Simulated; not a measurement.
MnSe: a run of the program with trial settings.

```yaml
crystal:
  lattice:
    - [0.0, 2.724, 2.724]
    - [2.724, 0.0, 2.724]
    - [2.724, 2.724, 0.0]
  atoms:
    - { symbol: Mn, position: [0.0, 0.0, 0.0], spin: 4.64 }
    - { symbol: Se, position: [0.5, 0.5, 0.5], spin: 0.11 }
basis:
  ecutwfc: 420
kpoints:
  mp_grid: { kspacing: 1.2 }
hamiltonian:
  xc: lda
scf:
  occupations: { method: gaussian, width: 0.1 }
  lower_state_search: "off"
  max_iter: 100
output:
  forces: true
  stress: true
  eigenvalues: true
  populations: true
magnetization:
  spin_polarized: true
```

Command:

```bash
dft run input.yaml --threads 1 --pin off --max-ram 1331MiB --backend cpu --events-out ev --progress --plain --runs-dir out
```

From the log (HF is the Harris–Foulkes energy, dr2 the density residual in eV):

```text
Pseudopotential: Mn, paw, valence charge 15, recommended cutoff 420 eV (normal)
Pseudopotential: Se, paw, valence charge 16, recommended cutoff 420 eV (normal)
Crystal: 2 atoms, lattice volume = 40.425 Å³
Basis set: ecut = 420 eV, 749 PW (Γ)
Bands: 22, of which v1, the nominal top of the filled ones, is band 16 counted from 1 (15 counted from 0)
Symmetry: 48 space group operations
Space group: Fm-3m (ITA 225), of the structure as read, at distance tolerance 3.4e-5 Å
k-points: 3 of 8
PAW frozen core: Mn, regenerated for the run's functional, and the local potential with it (the file was generated under x = pbe(κ = 0.804, μ = 0.2195), c = pbe(β = 0.0667))
PAW frozen core: Se, regenerated for the run's functional, and the local potential with it (the file was generated under x = pbe(κ = 0.804, μ = 0.2195), c = pbe(β = 0.0667))
Initial density: superposition of atomic densities
Starting moments: Σ|m| = 4.75 μB on 2 of 2 sites
SCF iter   1: HF=-9229.020676 eV  Δρ=3.42e-1 (↑7.22e-2 ↓3.42e-1) dr2=7.47e1  dr2_m=8.00e0  M=2.250 μB ∫|m|=2.263 μB
SCF iter   2: HF=-9240.953522 eV  Δρ=4.21e-1 (↑4.21e-1 ↓1.21e-1) dr2=1.19e2  dr2_m=9.35e0  M=1.500 μB ∫|m|=1.567 μB
SCF iter   3: HF=-9223.891409 eV  Δρ=4.17e-2 (↑3.55e-2 ↓4.17e-2) dr2=1.88e0  dr2_m=7.68e-2  M=3.112 μB ∫|m|=3.396 μB
SCF iter   4: HF=-9223.670947 eV  Δρ=2.21e-2 (↑1.64e-2 ↓2.21e-2) dr2=3.30e-1  dr2_m=4.39e-2  M=3.000 μB ∫|m|=3.387 μB
   ...
SCF iter  12: HF=-9223.664248 eV  Δρ=1.01e-4 (↑1.01e-4 ↓3.21e-5) dr2=1.99e-6  dr2_m=1.60e-6  M=3.000 μB ∫|m|=3.517 μB
SCF iter  13: F=-9223.664248 eV  HF=-9223.664248 eV  Δρ=4.58e-6 (↑4.58e-6 ↓3.63e-6) dr2=3.39e-8  dr2_m=7.02e-10  M=3.000 μB ∫|m|=3.517 μB
SCF iter  14: F=-9223.664248 eV  HF=-9223.664248 eV  Δρ=1.72e-6 (↑1.72e-6 ↓1.39e-6) dr2=9.16e-10  dr2_m=6.05e-10  M=3.000 μB ∫|m|=3.517 μB
SCF 1 converged in 14 iterations: F = -9223.664248 eV  dr2 = 9.16e-10
SCF converged after 14 iterations
an eigenvalue changed by more than its tolerance at an iteration that met the thresholds in force, so the SCF went on 1 time: the last check found none over its tolerance
Magnetization: 3.0000 μB (17.0000 up, 14.0000 down)
Absolute magnetization: 3.5088 μB (∫|ρ↑−ρ↓|, with the PAW one-centre terms)
Per-site moments (μB) at R_I (Å): [(3.1254, 1.1236), (-0.1815, 1.1236)]
Free energy (F): -9223.664248 eV
E sigma→0 (E₀):  -9223.663515 eV
Entropy (-TS):   -0.001467 eV (-0.733 meV/atom)
Fermi energy:    10.832005 eV
--- Forces (eV/Å), atoms counted from 1 ---
  atom   1  Mn     0.00000000    -0.00000000    -0.00000000
  atom   2  Se     0.00000000    -0.00000000     0.00000000
--- Stress (GPa, compression-positive) ---
      -19.153625      -0.000000      -0.000000
       -0.000000     -19.153625       0.000000
        0.000000       0.000000     -19.153625
  P = ⅓ Tr σ = -19.1536 GPa (-191.536 kbar)
```

Settings here are deliberately varied, not converged.

Wall times with 2 atoms in the input: PBE single point, 1.9 s on one thread of Intel Xeon 6975P-C (Granite Rapids); LDA single point, 2.8 s on one thread (processor not recorded). This isn't a like-for-like benchmark. Some hosts were shared with other jobs. The program was a development build.
